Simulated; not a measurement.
## C: checking an input

We look at C: an experimental structure (space group Fd-3m), with 2 atoms per cell. Source: COD entry 2300702, which need not be the ambient phase.

The calculation used DFT, PBE, PAW, plane waves, scalar-relativistic.

```yaml
crystal:
  lattice:
    - [0.0, 1.78332, 1.78332]
    - [1.78332, 0.0, 1.78332]
    - [1.78332, 1.78332, 0.0]
  atoms:
    - { symbol: C, position: [0.75, 0.75, 0.75] }
    - { symbol: C, position: [0.5, 0.5, 0.5] }
hamiltonian:
  xc: pbe
  pseudopotentials: { kind: paw }
basis:
  ecutwfc: 420
kpoints:
  mp_grid: { grid: [14, 14, 14] }
scf:
  occupations: { method: fermi_dirac, width: 0.05 }
  lower_state_search: "off"
  algorithm: density_mixing
  max_iter: 50
  mixing: { algorithm: broyden, ndim: 8, beta: 1.2 }
output:
  forces: true
  stress: true
```

Gaps of semilocal functionals run low against measured ones.

Command:
```sh
dft run input.yaml --threads 2 --pin off --max-ram 5120MiB --backend cpu --events-out ev --progress --plain --runs-dir out
```

Machine: 2 threads of Intel(R) Xeon(R) Processor @ 2.50GHz (Skylake/Cascade Lake), with other jobs on the host.

Q: Does the program run this input?

A: No, it refuses it: invalid value for `scf.mixing.beta`: must be finite and in (0, 1]; got 1.2

Q: What has to change?

A: The setting at fault is “Broyden, β 1.2, history 8”: with the default settings (MSR1 mixing, preconditioner none) the same cell converges in 6 iterations, with a gap of 4.14 eV on the k-mesh. Changes that cure it: β lowered to 0.3 (5 iterations).
